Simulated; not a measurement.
# Si2W under changes of volume

One of the cells (13.479 Å³/atom); the others are scaled copies at fixed shape and fractional positions:

```
W Si
1.0
    -1.60690    1.60690    3.91495
     1.60690   -1.60690    3.91495
     1.60690    1.60690   -3.91495
W Si
1 2
Direct
  0.00000 0.00000 0.00000
  0.66530 0.66530 0.00000
  0.33470 0.33470 0.00000
```

```yaml
Program: an electronic-structure code
Functional: r2SCAN
Potentials_or_basis: all-electron LAPW, scalar-relativistic
Cutoff: 218 eV (chosen from the basis error)
Basis_error_allowed: 0.002 eV/atom
k_mesh: 12 × 12 × 12
Occupations: fermi-dirac, width 0.05 eV
Spin: no spin polarisation
```

| volume (Å³/atom) | energy over the lowest point (meV/atom) | pressure (GPa) | largest force (eV/Å) |
| --- | --- | --- | --- |
| 12.670 | 32.68 | 15.1 | 0.169 |
| 12.939 | 12.45 | 9.1 | 0.101 |
| 13.209 | 1.88 | 3.6 | 0.037 |
| 13.479 | 0.00 | -1.3 | 0.024 |
| 13.748 | 5.92 | -5.7 | 0.081 |
| 14.018 | ? | ? | ? |
| 14.287 | 38.08 | -13.1 | 0.187 |

What does the run at 14.018 Å³/atom give?

Energy over the lowest point 18.86 meV/atom; pressure -9.6 GPa; largest force 0.136 eV/Å.

Worked out: A Birch-Murnaghan fit of order 3 (a polynomial in V^(-2/3)) to the other rows has its minimum at 13.40 Å³/atom with B0 = V·E''(V) = 237 GPa and B' = 4.4 at fixed shape and positions, which overstates the stiffness. It gives 18.89 meV/atom at 14.018 Å³/atom, against the run's 18.86, and -dE/dV = -9.6 GPa, against -9.6.

Energies are extrapolated to zero smearing.

Timing: 7 timed runs behind this (r2SCAN single point; inputs of 3 atoms) took 8.2 to 9.5 s of wall time each (median 9.3 s), on 2 threads of AMD EPYC 9R45 (Zen 5). Launch command: `dft run input.yaml --threads 2 --pin off --max-ram 6144MiB --backend cpu --events-out ev --progress --plain --runs-dir out`. The hosts were shared, so the times are rough. The program was a development build.
